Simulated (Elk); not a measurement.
**Deep levels in AgPt**

```
Ag Pt
1.0
     1.39767    0.80695    4.74650
    -1.39767    0.80695    4.74650
     0.00000   -1.61389    4.74650
Ag Pt
1 1
Cartesian
  0.0000 0.0000 0.0000
  0.0000 0.0000 7.1197
```

Atoms are numbered in the order listed.

Structure from Materials Project entry mp-1229015 (possibly hypothetical), not relaxed further.

Spin polarisation is left out, and whether a magnetic state lies lower isn't shown here.

Level of theory: Elk 11.2.3 with local patches, DFT, PBE, all-electron APW+lo, Dirac cores, scalar-relativistic bands.

The runs use a Γ-centred 14×14×14 k mesh, Fermi–Dirac smearing of 0.0272 eV, R·Kmax = 8 on the mean sphere radius, lmax = 10, no spin polarisation; no run of a second program bears this one out, and levels, gaps and moments can depend on Elk's basis and start.

Levels are Kohn–Sham eigenvalues in eV below the Fermi level. Cores are solved by the Dirac equation on point nuclei, without Breit or QED terms; the bands are scalar-relativistic. These are initial-state values: measured binding energies are usually larger (except deep s levels of the heaviest atoms), while splittings and shifts carry over better.

Ag1 (sphere radius 2.26 bohr, 45.16 e inside): 1s 25312.9, 2s 3723.4, 2p1/2 3459.8, 2p3/2 3284.5, 3s 680.00, 3p1/2 575.17, 3p3/2 544.23, 3d3/2 358.71, 3d5/2 352.48
Pt2 (sphere radius 2.43 bohr, 76.20 e inside): 1s 78312.4, 2s 13744.1, 2p1/2 13170.8, 2p3/2 11441.5, 3s 3225.6, 3p1/2 2968.7, 3p3/2 2588.6, 3d3/2 2161.8, 3d5/2 2079.8, 4s 690.39, 4p1/2 581.46, 4p3/2 490.92, 4d3/2 312.76, 4d5/2 295.92, 5s 97.85

Task: What are the spin–orbit splittings of the core shells of Ag1?

Result: 2p 175.3 eV, 3p 30.9 eV, 3d 6.2 eV.

Shifts from these values (positive: deeper below the Fermi level) under changes of the run:

| change | Ag1 1s (eV) | Ag1 3d5/2 (eV) | Pt2 1s (eV) | Pt2 5s (eV) |
| --- | --- | --- | --- | --- |
| volume scaled by 0.9405 | +0.16 | +0.19 | +0.13 | +0.18 |
| functional LDA | -31.66 | +0.18 | ? | +0.11 |
| volume scaled by 1.03 | -0.07 | -0.09 | -0.06 | -0.08 |
| functional PBEsol | -14.13 | 0.00 | -27.76 | ? |

Task: What belongs in the row "functional LDA", column "Pt2 1s (eV)"?

Result: -63.59.

Task: Give the missing entry: row "functional PBEsol", column "Pt2 5s (eV)".

Result: +0.05.

Time and hardware: 5 timed runs behind this (inputs of 2 atoms) took 2.9 to 6.1 min of wall time each (median 5 min), on one thread (processor not recorded).
